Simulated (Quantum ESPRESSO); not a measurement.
The system is CaGa2.

```
Ga Ca
1.0
     4.23886    0.00000    0.00000
    -2.11943    3.67096    0.00000
     0.00000    0.00000    4.41641
Ga Ca
2 1
Direct
  0.66667 0.33333 0.50000
  0.33333 0.66667 0.50000
  0.00000 0.00000 0.00000
```

The cell comes from a database or a generator and needn't be the stable form of this composition.

```yaml
Program: Quantum ESPRESSO 7.5
Task: single point
Functional: PBE
Potentials_or_basis: SSSP 1.3 efficiency PBE
Cutoff: 952 eV
Density_cutoff: 7619 eV
k_mesh: 7 × 7 × 6
Occupations: fermi-dirac, width 0.05 eV
Spin: no spin polarisation
```

On this cell: pressure 1.3 GPa; largest force under 0.003 eV/Å; band gap on the k mesh none (metal or under the smearing width).

The same run follows on a disturbed copy (atoms moved at random, drawn with an rms of 0.05 Å):

```xyz
3
Lattice="4.2389 0.0000 0.0000 -2.1194 3.6710 0.0000 0.0000 0.0000 4.4164" Properties=species:S:1:pos:R:3 pbc="T T T"
Ga    2.1442    1.2032    2.1812
Ga   -0.0180    2.4601    2.1963
Ca    0.0200    0.0190   -0.0059
```

Question: What does the disturbed cell give?

Answer: The energy (extrapolated to zero smearing) moves by +3.9 meV/atom; pressure 1.3 GPa; largest force 0.385 eV/Å; band gap on the k mesh none (metal or under the smearing width).

Forces in eV/Å, atoms in the order of the input:
```
Ga  -0.275  0.269  0.022
Ga   0.311 -0.221  0.017
Ca  -0.036 -0.047 -0.039
```

Stress tensor (GPa, compression positive):
```
1.26 0.66 0.01
0.66 2.33 0.00
0.01 0.00 0.45
```

Of two timed runs behind this (PBE single point; inputs of 3 atoms), the shorter took 2.6 min of wall time and the longer 9.6 min, on one thread of Arm Neoverse V2. Launch command: `OMP_NUM_THREADS=1 pw.x -in pw.in > pw.out`. The hosts were shared, so the times are rough.
